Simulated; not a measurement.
RbAu:

```
Au Rb
1.0
     4.09800    0.00000    0.00000
     0.00000    4.09800    0.00000
     0.00000    0.00000    4.09800
Au Rb
1 1
Direct
  0.00000 0.00000 0.00000
  0.50000 0.50000 0.50000
```

Base run:

| Item | Value |
| --- | --- |
| Program | unnamed code |
| Functional | PBEsol |
| Potentials or basis | all-electron LAPW, non-relativistic |
| Cutoff | 131 eV |
| Density cutoff | 524 eV |
| Basis error allowed | 0.001 eV/atom |
| k mesh | 7 × 7 × 7 |
| Occupations | fermi-dirac, width 0.05 eV |
| Spin | no spin polarisation |

Its results: pressure 1.9 GPa.

Q: The run is repeated on the same cell with these changes: potentials or basis from all-electron LAPW, non-relativistic to all-electron LAPW, inner shells corrected to Dirac's equation. What comes out?

A: Pressure -0.8 GPa.

Caveats: relativity is left out, which matters for the heavier elements (some runs).

Not every run made on this cell is shown here.

Cost: of two timed runs behind this (PBEsol band structure; inputs of 2 atoms), the shorter needed 16 s of wall time and the longer 17 s, on one thread of Arm Neoverse N1. The hosts were shared with other jobs. The program was a development build.
